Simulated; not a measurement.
Predict the output of the script below (the Python package of the program (0.2.0)).

Contents of `vo2f.cif`:
```cif
data_VO2F
_cell_length_a 5.078902
_cell_length_b 5.078902
_cell_length_c 5.172515
_cell_angle_alpha 118.31514
_cell_angle_beta 118.31514
_cell_angle_gamma 58.62142
_symmetry_space_group_name_H-M 'P 1'
_symmetry_Int_Tables_number 1
loop_
_symmetry_equiv_pos_as_xyz
'x, y, z'
loop_
_atom_site_label
_atom_site_type_symbol
_atom_site_fract_x
_atom_site_fract_y
_atom_site_fract_z
V1 V    0.766601    0.234536    0.810471
V2 V    0.234536    0.766601    0.310471
O3 O    0.452176    0.137193    0.608487
O4 O    0.035811    0.952364    0.602875
O5 O    0.137193    0.452176    0.108487
O6 O    0.952364    0.035811    0.102875
F7 F    0.629771    0.549118    0.614519
F8 F    0.549118    0.629771    0.114519
```

The script, `vo2f.py`:
```python
"""Write the input file for VO2F without running it."""

import dft
from ase.io import read

atoms = read("vo2f.cif")
crystal = dft.Crystal.from_ase(atoms).moments(V=2.0)

setup = (
    crystal.calculation()
    .functional(dft.Functional.R2SCAN)
    .pseudopotentials("nc")
    .kpoints(5, 5, 5, shift=0.5)
    .occupations("methfessel_paxton", width=0.01)
    .spin(dft.SpinTreatment.COLLINEAR)  # spin-polarised run
    .phonons("fd", supercell=2, temperatures=(0, 800, 100))
)
text = setup.to_yaml()
print(text)
print("sections:", sorted(setup.input().to_dict()))
```

Output of `python vo2f.py`:
```text
crystal:
  lattice:
    - [5.078902, 0.0, 0.0]
    - [2.6445360008966055, 4.336089812903532, 0.0]
    - [-2.453431723526575, -1.3774047647955416, 4.340315693257457]
  atoms:
    - { symbol: V, position: [0.7666010000000001, 0.23453600000000002, 0.810471] }
    - { symbol: V, position: [0.2345359999999999, 0.7666010000000001, 0.310471] }
    - { symbol: O, position: [0.452176, 0.13719299999999998, 0.608487] }
    - { symbol: O, position: [0.035810999999999996, 0.952364, 0.602875] }
    - { symbol: O, position: [0.13719300000000006, 0.452176, 0.10848700000000001] }
    - { symbol: O, position: [0.9523640000000003, 0.035811, 0.102875] }
    - { symbol: F, position: [0.6297710000000002, 0.549118, 0.614519] }
    - { symbol: F, position: [0.5491179999999999, 0.629771, 0.114519] }
kpoints:
  mp_grid:
    grid: [5, 5, 5]
    shift: [0.5, 0.5, 0.5]
hamiltonian:
  xc: r2scan
  pseudopotentials:
    kind: nc
magnetization:
  spin_polarized: true
  per_species:
    V: 2.0
scf:
  occupations:
    method: methfessel_paxton
    width: 0.01
phonons:
  method: fd
  supercell: [2, 2, 2]
  temperatures:
    t_min: 0.0
    t_max: 800.0
    t_step: 100.0

sections: ['crystal', 'hamiltonian', 'kpoints', 'magnetization', 'phonons', 'scf']
```

The input is only written out: it wasn't run, and its settings aren't tested. The structure comes from a database and needn't be a stable phase.

Cost: the run behind this (8 atoms in its input) took 0.7 s on one thread of Intel Xeon 6975P-C (Granite Rapids). The host was shared, so the time is rough. The program was a development build.
